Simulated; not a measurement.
MnAu:

```xyz
2
Lattice="3.1887 0.0000 0.0000 0.0000 3.1887 0.0000 0.0000 0.0000 3.3099" Properties=species:S:1:pos:R:3 pbc="T T T"
Au    0.0000    0.0000    0.0000
Mn    1.5944    1.5944    1.6549
```

The cell comes from a database or a generator and needn't be the stable form of this composition.

Base run:

* Program: an electronic-structure code
* Functional: PBEsol
* Potentials or basis: built-in PAW
* Cutoff: 420 eV (not typed: the program's choice for these potentials)
* k mesh: 7 × 7 × 7
* Occupations: fermi-dirac, width 0.05 eV
* Spin: collinear spin, ferromagnetic start
* Starting moments: [0.0, 4.0] μB
* Fixed moment: 4 μB

Its results: pressure -8.9 GPa; site moments Au +0.07; Mn +3.87 μB.

Problem. The run is repeated on the same cell with these changes: fixed moment from 4 μB to 1 μB; moments at the start from [0.0, 4.0] to [0.0, 1.0]. What comes out?

Solution. Pressure -23.7 GPa; site moments Au -0.04; Mn +1.09 μB.

Caveats: the total moment is fixed, so each spin has its own Fermi level; the PAW data sets come from PBE, with cores solved anew for the run's functional, which leaves a small shift of forces and pressure; the thresholds are loose for stress.

Of two timed runs behind this (PBEsol single point; inputs of 2 atoms), the shorter needed 4.2 s of wall time and the longer 5.5 s, on 2 threads of Arm Neoverse V1. Launch command: `dft run input.yaml --threads 2 --pin off --max-ram 5632MiB --backend cpu --events-out ev --progress --plain --runs-dir out`. The hosts were shared, so the times are rough. The program was a development build.
